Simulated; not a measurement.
Method: DFT PBE, scalar-relativistic, plane waves, PAW. All cells share a 420 eV cutoff and Γ-centred k meshes spaced at most 0.3 Å⁻¹ (0.19 for metals, 2π included).

Temperature and zero-point effects are left out. The comparison covers the computed candidates alone. For metals, differences of a few meV/atom aren't resolved. No run is spin-polarised.

Question: Which is lower for ScCd, the zinc blende or the caesium chloride structure, and by how much?

Answer: The caesium chloride structure, by 1113 meV/atom. It takes 22.2 Å³/atom against 34.5.

Cost: 5 of the runs behind this (PBE cell relaxation) took 3.8 to 40 s of wall time each (median 24 s), on 1 to 4 threads of various AMD EPYC and Arm Neoverse processors (where recorded). Some shared hosts; development build.
